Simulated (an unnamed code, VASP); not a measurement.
One calculation of InGaAs2, two programs

```
CELL_PARAMETERS angstrom
2.14224 1.23682 6.99132
-2.14224 1.23682 6.99132
0.00000 -2.47365 6.99132
ATOMIC_POSITIONS crystal
In 0.62486 0.62486 0.62486
As 0.49560 0.49560 0.49560
As 0.00475 0.00475 0.00475
Ga 0.12479 0.12479 0.12479
```

Change from the starting cell: volume scaled by 1.04.

Alike in both runs: task single point; functional PBEsol; k mesh 7 × 7 × 7; occupations fermi-dirac, width 0.05 eV; no spin polarisation.

|  | VASP | unnamed code |
| --- | --- | --- |
| version | VASP 6.6.1 | unnamed code |
| potentials or method | VASP PAW PBE potentials, release 64 (In_d, As, Ga_d) | unnamed-code PAW |
| plane-wave cutoff (eV) | 520 | 420 |
| valence electrons in the cell | 36 | 56 |

The unnamed code gave:

```
gap on the k mesh at the Fermi level (eV) : none
pressure (GPa)                            : -4.4
rms of the force components (eV/Å)        : 0.012
```

Question: Which values does VASP return?

Answer: gap on the k mesh at the Fermi level (eV): none; pressure (GPa): -4.3; rms of the force components (eV/Å): 0.012.

Atom by atom the forces differ by 0.001 eV/Å (rms over components). A gap of «none» marks a metal or a gap that the smearing closes. The two sets of potentials don't hold the same shells in valence.

Caveats: the PAW data sets were made with another functional, which shifts forces and pressure a little (VASP); the PAW data sets come from PBE, with cores solved anew for the run's functional, which leaves a small shift of forces and pressure (unnamed code).

Run times:

- unnamed code: 9.1 s of wall time on 1 thread of an Intel Xeon at 2.3 GHz, started by `dft run input.yaml --threads 1 --pin off --max-ram 3584MiB --backend cpu --events-out ev --progress --plain --runs-dir out`.

Each run was timed once on a shared host, so it is rough. A time includes anything else that the run computed. The unnamed code was a development build. These times show the scale of the cost.
